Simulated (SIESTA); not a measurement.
# Sr2NCl in SIESTA: the effect of basis

The system is Sr2NCl, a slab with vacuum.

```
Sr N Cl
1.0
     3.88860    0.00000    0.00000
    -1.94430    3.36762    0.00000
     0.00000    0.00000   26.78909
Sr N Cl
4 2 2
Cartesian
  1.9443 1.1225 7.5000
  0.0000 0.0000 10.1805
  0.0000 2.2451 14.4659
  1.9443 1.1225 17.1464
  0.0000 2.2451 8.8402
  0.0000 0.0000 15.8061
  1.9443 1.1225 12.3232
  0.0000 2.2451 19.2891
```

Alike in all runs:

| Item | Value |
| --- | --- |
| Program | SIESTA 5.4.2 |
| Task | single point |
| Functional | PBE |
| Potentials or basis | PseudoDojo 0.4 standard (PBE files) |
| Grid cutoff | 800 Ry |
| Energy shift | 0.003 Ry |
| k mesh | 6 × 6 × 1 |
| Occupations | fermi-dirac, width 0.05 eV |
| Spin | no spin polarisation |

```tsv
basis	largest force (eV/Å)	work function (eV)
SZP	?	?
DZP	2.43	5.31
DZDP	2.42	5.32
TZP	2.43	5.29
TZDP	2.40	5.31
```

Task: What does the run with basis SZP give?

Result: Largest force 2.40 eV/Å; work function 5.20 eV.

Cost: 5 timed runs behind this (PBE single point; inputs of 8 atoms) took 3.2 to 8.1 min of wall time each (median 6 min), on one thread of Arm Neoverse V1. Launch command of the longest: `siesta < Sr2NCl.fdf > Sr2NCl.out 2>&1`. The hosts were shared with other jobs.
